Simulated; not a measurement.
Computed with DFT PBE, scalar-relativistic, plane waves, PAW. All cells share a 420 eV cutoff and Γ-centred k meshes spaced at most 0.3 Å⁻¹ (0.19 for metals, 2π included).

These are static lattice energies at zero pressure. Only the structures computed here compete, so a lower one can exist. For metals, differences of a few meV/atom aren't resolved. Spin–orbit coupling is left out. No run is spin-polarised.

4 distinct structures were compared, and only named types are asked about.

(1) Which is lower for Te₂Rh, the cadmium iodide or the rutile structure, and by how much?

(2) Which is lower for Te₂Rh, the rutile or the pyrite structure, and by how much?

(3) Which is lower for Te₂Rh, the pyrite or the cadmium iodide structure, and by how much?

## Answers

(1) The cadmium iodide structure, by 230 meV/atom. It takes 25.0 Å³/atom against 26.0.

(2) The pyrite structure, by 240 meV/atom. It takes 23.2 Å³/atom against 26.0.

(3) The pyrite structure, by 9 meV/atom. It takes 23.2 Å³/atom against 25.0.

Run times: 6 of the runs behind this (PBE cell relaxation) took 10 s to 5.6 min of wall time each (median 2 min), on one thread of Arm Neoverse V2 or Intel Xeon Platinum 8488C (Sapphire Rapids), where recorded. Some hosts were shared, and the program was a development build.
